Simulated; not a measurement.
LiPt2: enthalpy under pressure, worked through

These are results of DFT PBEsol, scalar-relativistic, plane waves, PAW, not measurements. (420 eV cutoff, 8×8×8 k-mesh, Gaussian smearing of 0.10 eV, no spin polarisation)

The relaxed crystal:

```
CELL_PARAMETERS angstrom
0.00000 3.67379 3.67379
3.67379 0.00000 3.67379
3.67379 3.67379 0.00000
ATOMIC_POSITIONS crystal
Li 0.50000 0.50000 0.50000
Li 0.75000 0.75000 0.75000
Pt 0.12500 0.12500 0.12500
Pt 0.62500 0.12500 0.12500
Pt 0.12500 0.12500 0.62500
Pt 0.12500 0.62500 0.12500
```

Cell and atoms were relaxed at each target pressure within the start's symmetry (Fd-3m), at zero temperature; other phases can be more stable under pressure. H = E + PV with P the target; E is the free energy at the smearing used, whose derivative the pressure is, per atom and counted from zero pressure. The mesh named is that at zero pressure; some other pressures ran on another.

Spin–orbit coupling is left out, which can shift energies with elements as heavy as these.

```tsv
P (GPa)	V (Å³/atom)	E − E0 (meV)	H − H0 (meV)
0	16.528	0.0	0.0
1	16.423	0.3	102.8
4	16.122	5.0	407.5
12	15.473	37.0	1195.9
25	14.659	129.3	2416.6
50	13.553	378.3	4607.9
90	12.398	872.3	7836.9
```

Thermodynamics gives dH/dP = V along a relaxed path. Integrate V over P by the trapezoid rule and compare with the computed enthalpies.

With 1 eV/Å³ = 160.22 GPa, each step adds the mean volume times ΔP / 160.22:
| P (GPa) | ∫V dP (meV) | H − H0 (meV) | difference (meV) |
| --- | --- | --- | --- |
| 1 | 102.8 | 102.8 | 0.0 |
| 4 | 407.5 | 407.5 | 0.0 |
| 12 | 1196.3 | 1195.9 | 0.5 |
| 25 | 2418.8 | 2416.6 | 2.2 |
| 50 | 4619.8 | 4607.9 | 11.9 |
| 90 | 7859.3 | 7836.9 | 22.4 |

V(P) curves upward, so the trapezoid rule runs high; integrating a smooth curve through the same points (P as a polynomial of degree 4 in ln V) puts that excess at about 18.9 meV at 90 GPa, against the 22.4 meV found. What is left comes from the shape of V(P) between points this far apart, and from the mesh, the smearing and the stress tolerance.

At 90 GPa, how much of the enthalpy change is stored energy and how much is the PV term?

E rises by 872 meV/atom and PV is 90 × 12.398 / 160.22 = 6965 meV/atom, so PV makes 89 % of ΔH. So between rival structures at high pressure a small difference in volume can outweigh the difference in energy: 1 % of this volume is worth 69.6 meV/atom at this pressure.

What bulk modulus do the lowest pressures give?

From the pressures that the runs reached, -1.00 GPa (16.638 Å³) and 0.99 GPa (16.423 Å³), B = −ΔP/Δln V = 1.99 / 0.0130 = 154 GPa, a mean over that range.

Time and hardware: 8 of the runs behind this (inputs of 6 atoms) took 13 to 37 s of wall time each (median 23 s), on one thread of Arm Neoverse V2 or Intel Xeon 6975P-C (Granite Rapids). Among them: PBEsol cell relaxation, 15 s. Launch command: `dft run input.yaml --threads 1 --pin off --max-ram 2560MiB --backend cpu --events-out ev --progress --plain --runs-dir out`. The hosts were shared with other jobs. The program was a development build.
